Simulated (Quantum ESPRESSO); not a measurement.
Runs of Quantum ESPRESSO 7.5 on ScF3. Symmetry: Pm-3m, No. 221, cubic system. The conventional cell has a = 4.012 Å, b = 4.012 Å, c = 4.012 Å, α = 90.00°, β = 90.00°, γ = 90.00°. Sc (site symmetry m-3m) is surrounded by 6 F at 2.01 Å. F (site symmetry 4/mmm) is surrounded by 2 Sc at 2.01 Å. 

```tsv
task	level	potentials or basis	cell	k mesh	form of the LDA correlation	mesh quality	gap on the mesh (eV)	pressure (GPa)
dielectric tensor	LDA	GBRV 1.5 LDA	as given	10 × 10 × 10	PZ81	not flagged	6.21	-3.0
dielectric tensor	BLYP	GBRV 1.5 PBE	as given	6 × 6 × 6, shifted	-	not flagged	-	(a)
phonons	LDA	GBRV 1.5 LDA	relaxed	2 × 2 × 2, shifted	PZ81	coarse	-	0.0
phonons	BLYP	GBRV 1.5 PBE	relaxed	4 × 4 × 4, shifted	-	not flagged	-	0.1
phonons	vdW-DF-cx	GBRV 1.5 PBE	relaxed	2 × 2 × 2, shifted	-	coarse	-	0.0
dielectric tensor	AM05	GBRV 1.5 PBE	as given	6 × 6 × 6, shifted	-	not flagged	-	1.5
dielectric tensor	LDA	GBRV 1.5 LDA	as given	6 × 6 × 6	PZ81	not flagged	6.21	-3.0
dielectric tensor	LDA	GBRV 1.5 LDA	as given	8 × 8 × 8	PZ81	not flagged	6.21	-3.0
```

Alike in all rows: no spin polarisation; cutoff (eV) 612; smearing fermi-dirac 0.05 eV.

Fill in the values left out.

(a) 5.4.

Caveats: some runs use coarse meshes; the potentials were made for another functional, which shifts forces and pressure (some runs); on a mesh that holds Γ this program's dielectric tensor can be off by some percent beyond the error of the mesh (some runs); the cell is more than 3 GPa from zero pressure, which shifts response properties (some runs).

A k mesh can miss the band edges.

Cost: 8 timed runs behind this took 3.5 to 20 min of wall time each (median 4.7 min), on 1 to 4 threads or MPI ranks of AMD EPYC (Zen 3) or Intel Xeon at 2.5 GHz (Skylake/Cascade Lake). Among them: BLYP phonon run, 3.5 min on 4 MPI ranks; LDA phonon run, 4.2 min on one thread; vdW-DF-cx phonon run, 20 min on one thread. Each time covers all that its run computed. The hosts were shared with other jobs, which can slow a run.
